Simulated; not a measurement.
## Sensitivity of the gradients in LiH₂ClO to the input

This input was run with an electronic-structure code:

```yaml
crystal:
  lattice:
    - [3.79175, -3.84035, 0.0]
    - [3.79175, 3.84035, 0.0]
    - [0.0, 0.0, 7.6235]
  atoms:
    - { symbol: Li, position: [0.6791388261, 0.3208611739, 0.25] }
    - { symbol: Li, position: [0.3208611739, 0.6791388261, 0.75] }
    - { symbol: Li, position: [0.0, 0.0, 0.5] }
    - { symbol: Li, position: [0.0, 0.0, 0.0] }
    - { symbol: H, position: [0.7847125171, 0.4177618227, 0.5715500064] }
    - { symbol: H, position: [0.2152874829, 0.5822381773, 0.0715500064] }
    - { symbol: H, position: [0.4177618227, 0.7847125171, 0.4284499936] }
    - { symbol: H, position: [0.5822381773, 0.2152874829, 0.9284499936] }
    - { symbol: H, position: [0.2152874829, 0.5822381773, 0.4284499936] }
    - { symbol: H, position: [0.7847125171, 0.4177618227, 0.9284499936] }
    - { symbol: H, position: [0.5822381773, 0.2152874829, 0.5715500064] }
    - { symbol: H, position: [0.4177618227, 0.7847125171, 0.0715500064] }
    - { symbol: Cl, position: [0.2107565249, 0.2684558996, 0.25] }
    - { symbol: Cl, position: [0.7892434751, 0.7315441004, 0.75] }
    - { symbol: Cl, position: [0.2684558996, 0.2107565249, 0.75] }
    - { symbol: Cl, position: [0.7315441004, 0.7892434751, 0.25] }
    - { symbol: O, position: [0.7337834511, 0.2662165489, 0.5072022418] }
    - { symbol: O, position: [0.2662165489, 0.7337834511, 0.0072022418] }
    - { symbol: O, position: [0.2662165489, 0.7337834511, 0.4927977582] }
    - { symbol: O, position: [0.7337834511, 0.2662165489, 0.9927977582] }
kpoints:
  mp_grid: { grid: [3, 3, 2] }
scf:
  occupations: { method: fermi_dirac, width: 0.02 }
  mixing: { preconditioner: kerker_dos }
hamiltonian:
  xc: pbe
  pseudopotentials: { kind: paw }
output:
  forces: true
  stress: true
  populations: true
  efg:
    quadrupole_moments_barn: { Li: -0.0401, H: 0.00285783, Cl: -0.08112, O: -0.02558 }
    contact_densities: true
```

```sh
dft run input.yaml --threads 1 --pin off --max-ram 3072MiB --backend cpu --events-out ev --progress --plain --runs-dir out
```

It converged. Of its output the block on the nuclei alone is shown, without the SCF iterations, energies, forces and stress (one atom of each set):

```
--- PAW observables at the nuclei: V_zz in 10²¹ V/m², potentials from the cell's mean, atoms counted from 1 ---
  atom   1  Li V_zz =    -0.231367   η = 0.1165   by run symmetry: allowed   C_q = +0.2243 MHz
            electrostatic potential = -164.752630 V   contact ρ = 94.402507 e/Å³
  atom   3  Li V_zz =    -0.202495   η = 0.1254   by run symmetry: allowed   C_q = +0.1963 MHz
            electrostatic potential = -164.713773 V   contact ρ = 94.363424 e/Å³
  atom   5  H  V_zz =    +3.397193   η = 0.1263   by run symmetry: allowed   C_q = +0.2348 MHz
            electrostatic potential = -34.181931 V   contact ρ = 2.875545 e/Å³
  atom  13  Cl V_zz =    -1.095825   η = 0.7378   by run symmetry: allowed   C_q = +2.1494 MHz
            electrostatic potential = -1772.162588 V   contact ρ = 24093.514657 e/Å³
  atom  17  O  V_zz =   -13.397031   η = 0.7470   by run symmetry: allowed   C_q = +8.2864 MHz
            electrostatic potential = -615.825271 V   contact ρ = 2154.684794 e/Å³
```

Task: Can these gradients be trusted, and how do they compare with a run on standard settings?

Result: They agree with the standard run. Against the standard input the change is `kpoints.mp_grid.grid`: [4, 4, 3] → [3, 3, 2]; `scf.mixing.preconditioner`: not typed → kerker_dos. A site carries the number of its first atom; V_zz in 10²¹ V/m².

| site | V_zz standard | η standard | V_zz here | η here |
| --- | --- | --- | --- | --- |
| Li1 | -0.23 | 0.12 | -0.23 | 0.12 |
| Li3 | -0.20 | 0.12 | -0.20 | 0.13 |
| H | 3.40 | 0.13 | 3.40 | 0.13 |
| Cl | -1.11 | 0.71 | -1.10 | 0.74 |
| O | -13.40 | 0.75 | -13.40 | 0.75 |

No V_zz moves by more than 0.01. In the changed run the k-mesh is coarser than the standard one, yet the gradients stay close to the reference.

On the reference run: With these PAW files V_zz is typically within 2 to 3 % of all-electron values, but misses above 10 % occur on Li. The lattice is static: at room temperature water may turn and average the couplings of its hydrogen.

Run times: of two timed runs behind this (inputs of 20 atoms), the shorter took 6.2 s of wall time and the longer 39 s, on one thread of Intel Xeon Platinum 8488C (Sapphire Rapids). The hosts were shared, so the times are rough. The program was a development build.
